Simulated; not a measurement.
# AgPt3 (Pm-3m): convergence with ecutrho ratio

Aim: find how far ecutrho ratio must go before the results for AgPt3 settle, at PBEsol. This setting moves, with any that are tied to it; all else stays.

Everything below comes from runs of the program. Logs are shortened: lines on timing, memory, paths and dates and some standing lists are left out, and cuts for length are marked.

### Step 1. The crystal as given

Symmetry: Pm-3m, No. 221, cubic system. The conventional cell has a = 3.900 Å, b = 3.900 Å, c = 3.900 Å, α = 90.00°, β = 90.00°, γ = 90.00°. Pt (site symmetry 4/mmm) has 8 Pt at 2.76 Å and 4 Ag at 2.76 Å as nearest neighbours. Around Ag (site symmetry m-3m) lie 12 Pt at 2.76 Å.

### Step 2. With ecutrho ratio 4

File input.yaml:

```yaml
crystal:
  lattice:
    - [3.9, 0.0, 0.0]
    - [0.0, 3.9, 0.0]
    - [0.0, 0.0, 3.9]
  atoms:
    - { symbol: Pt, position: [0.5, 0.5, 0.0] }
    - { symbol: Pt, position: [0.5, 0.0, 0.5] }
    - { symbol: Pt, position: [0.0, 0.5, 0.5] }
    - { symbol: Ag, position: [0.0, 0.0, 0.0] }
hamiltonian:
  xc: pbesol
  pseudopotentials: { kind: paw_fr }
magnetization:
  noncollinear: true
  spin_orbit: true
kpoints:
  mp_grid: { grid: [6, 6, 6] }
scf:
  occupations: { method: methfessel_paxton, width: 0.05 }
output:
  forces: true
  stress: true
  eigenvalues: true
basis:
  ecutrho_ratio: 4
```

Potentials or basis: built-in PAW.

Command:

```sh
$ dft run input.yaml --threads 2 --pin off --max-ram 5632MiB --backend cpu --events-out ev --progress --plain --runs-dir out
```

Run time: 8.7 s. Hardware: 2 threads of Arm Neoverse V2, shared host; peak memory 0.59 GiB.

Results:

* Free energy: -44777.6490 eV
* Pressure: 8.2 GPa
* Band gap on the k mesh: none (metal or under the smearing width)

### Step 3. With ecutrho ratio 5

Edit input.yaml of step 2 so:

```diff
@@ -25,2 +25,2 @@
 basis:
-  ecutrho_ratio: 4
+  ecutrho_ratio: 5
```

Potentials or basis: built-in PAW.

Command:

```sh
$ dft run input.yaml --threads 2 --pin off --max-ram 5632MiB --backend cpu --events-out ev --progress --plain --runs-dir out
```

It took 8.8 s on 2 threads of Arm Neoverse V2, shared host; peak memory 0.6 GiB.

What came out:

| Property | Result |
| --- | --- |
| Free energy | -44777.6490 eV |
| Pressure | 8.2 GPa |
| Band gap on the k mesh | none (metal or under the smearing width) |

### Step 4. With ecutrho ratio 6

Edit input.yaml of step 3 so:

```diff
@@ -25,2 +25,2 @@
 basis:
-  ecutrho_ratio: 5
+  ecutrho_ratio: 6
```

Command:

```sh
$ dft run input.yaml --threads 2 --pin off --max-ram 5632MiB --backend cpu --events-out ev --progress --plain --runs-dir out
```

Run time: 8.9 s. Hardware: 2 threads of Arm Neoverse V2, shared host; peak memory 0.61 GiB.

What came out:

```yaml
Free_energy: -44777.6490 eV
Pressure: 8.2 GPa
Band_gap_on_the_k_mesh: none (metal or under the smearing width)
```

### Step 5. With ecutrho ratio 8

Edit input.yaml of step 4 so:

```diff
@@ -25,2 +25,2 @@
 basis:
-  ecutrho_ratio: 6
+  ecutrho_ratio: 8
```

Command:

```sh
$ dft run input.yaml --threads 2 --pin off --max-ram 5632MiB --backend cpu --events-out ev --progress --plain --runs-dir out
```

Wall time 9 s (2 threads of Arm Neoverse V2, shared host); peak memory 0.66 GiB.

It converged, with:

```yaml
Free_energy: -44777.6490 eV
Pressure: 8.2 GPa
Band_gap_on_the_k_mesh: none (metal or under the smearing width)
```

### Step 6. With ecutrho ratio 10

Edit input.yaml of step 5 so:

```diff
@@ -25,2 +25,2 @@
 basis:
-  ecutrho_ratio: 8
+  ecutrho_ratio: 10
```

Potentials or basis: built-in PAW.

Command:

```sh
$ dft run input.yaml --threads 2 --pin off --max-ram 5632MiB --backend cpu --events-out ev --progress --plain --runs-dir out
```

It took 9.2 s on 2 threads of Arm Neoverse V2, shared host; peak memory 0.7 GiB.

The run converged. Its results:

```yaml
Free_energy: -44777.6490 eV
Pressure: 8.2 GPa
Band_gap_on_the_k_mesh: none (metal or under the smearing width)
```

### Step 7. With ecutrho ratio 12

Edit input.yaml of step 6 so:

```diff
@@ -25,2 +25,2 @@
 basis:
-  ecutrho_ratio: 10
+  ecutrho_ratio: 12
```

Potentials or basis: built-in PAW.

Command:

```sh
$ dft run input.yaml --threads 2 --pin off --max-ram 5632MiB --backend cpu --events-out ev --progress --plain --runs-dir out
```

Log:

```text
Warning: RAYON_NUM_THREADS=2 ignored (pool sized by the plan → 2); use --threads N
Engine: dft, aarch64-unknown-linux-gnu
Pseudopotentials: kind: paw_fr
[... 78 lines left out ...]
  k-point 1: bands = ["-75.4285", "-75.4285", "-75.3961", "-75.3961", "-75.3939", "-75.3939", "-69.0537", "-69.0537", "-40.8120", "-40.8120", "-40.8055", "-40.8055", "-40.7081", "-40.7081", "-36.1247", "-36.1247", "-31.0036", "-31.0036", "-31.0035", "-31.0035", "-25.9870", "-25.9870", "-25.8452", "-25.8452", "-25.8359", "-25.8359", "-25.6929", "-25.6929", "-25.5888", "-25.5888", "-25.5738", "-25.5738", "13.1981", "13.1981", "15.7343", "15.7343", "15.8165", "15.8165", "15.9468", "15.9468", "16.1254", "16.1254", "16.1956", "16.1956", "16.2211", "16.2211", "18.1634", "18.1634", "18.4018", "18.4018", "19.0133", "19.0133", "20.1068", "20.1068", "20.3486", "20.3486", "21.1215", "21.1215", "21.1338", "21.1338", "21.9069", "21.9069", "21.9377", "21.9377", "22.0867", "22.0867", "22.0872", "22.0872", "22.8323", "22.8323", "23.0794", "23.0794", "23.1184", "23.1184", "23.5864", "23.5864", "25.9542", "25.9542", "26.2938", "26.2938", "31.0975", "31.0975", "31.4761", "31.4761", "33.3115", "33.3115", "33.5554", "33.5554"]
  k-point 2: bands = ["-75.4229", "-75.4229", "-75.4017", "-75.4017", "-75.3939", "-75.3939", "-69.0537", "-69.0537", "-40.8120", "-40.8120", "-40.7888", "-40.7888", "-40.7249", "-40.7249", "-36.1251", "-36.1251", "-31.0034", "-31.0034", "-31.0031", "-31.0031", "-25.9494", "-25.9494", "-25.8255", "-25.8255", "-25.8029", "-25.8029", "-25.7062", "-25.7062", "-25.6552", "-25.6552", "-25.5974", "-25.5974", "14.1974", "14.1974", "15.9804", "15.9804", "16.3876", "16.3876", "16.5214", "16.5214", "16.5631", "16.5631", "16.8112", "16.8112", "16.8429", "16.8429", "17.7491", "17.7491", "18.6867", "18.6867", "18.9743", "18.9743", "19.4283", "19.4283", "19.7518", "19.7518", "19.8114", "19.8114", "20.3736", "20.3736", "20.6632", "20.6632", "21.1166", "21.1166", "21.5757", "21.5757", "21.5902", "21.5902", "21.6111", "21.6111", "22.2333", "22.2333", "22.4868", "22.4868", "23.5135", "23.5135", "28.1545", "28.1545", "28.6312", "28.6312", "30.5349", "30.5349", "30.7459", "30.7459", "32.5318", "32.5318", "32.8437", "32.8437"]
  k-point 19: bands = ["-75.4061", "-75.4061", "-75.4061", "-75.4061", "-75.4060", "-75.4060", "-69.0537", "-69.0537", "-40.7775", "-40.7775", "-40.7762", "-40.7762", "-40.7762", "-40.7762", "-36.1275", "-36.1275", "-31.0048", "-31.0048", "-31.0048", "-31.0048", "-25.9773", "-25.9773", "-25.9138", "-25.9138", "-25.7609", "-25.7609", "-25.7609", "-25.7609", "-25.5633", "-25.5633", "-25.5633", "-25.5633", "15.3120", "15.3120", "15.3591", "15.3591", "15.3591", "15.3591", "15.8923", "15.8923", "17.8976", "17.8976", "17.8976", "17.8976", "18.2197", "18.2197", "18.2197", "18.2197", "18.8104", "18.8104", "18.8104", "18.8104", "18.8660", "18.8660", "19.4351", "19.4351", "21.4786", "21.4786", "21.9685", "21.9685", "21.9685", "21.9685", "21.9874", "21.9874", "21.9874", "21.9874", "22.1530", "22.1530", "22.1768", "22.1768", "22.1768", "22.1768", "22.6158", "22.6158", "22.7322", "22.7322", "23.3033", "23.3033", "23.3033", "23.3033", "28.0981", "28.0981", "28.4250", "28.4250", "28.4250", "28.4250", "30.0171", "30.0171"]
```

Run time: 9.3 s. Hardware: 2 threads of Arm Neoverse V2, shared host; peak memory 0.74 GiB.

What came out:

```
Free energy            : -44777.6490 eV
Pressure               : 8.2 GPa
Band gap on the k mesh : none (metal or under the smearing width)
```

### Step 8. Result

| ecutrho ratio | energy less the tightest run, at zero smearing (meV/atom) | SCF cycles | CPU time (s) | peak memory (GiB) |
| --- | --- | --- | --- | --- |
| 4 | 0.00 | 8 | 17 | 0.59 |
| 5 | 0.00 | 8 | 17 | 0.6 |
| 6 | 0.00 | 8 | 18 | 0.61 |
| 8 | 0.00 | 8 | 18 | 0.66 |
| 10 | 0.00 | 8 | 18 | 0.7 |
| 12 | 0.00 | 8 | 18 | 0.74 |

Against the tightest run, the energy stays within 1 meV/atom from 4 on. The tightest run that finished is the yardstick and may itself not be fully converged.

Caveats: the PAW data sets come from PBE, with cores solved anew for the run's functional, which leaves a small shift of forces and pressure.
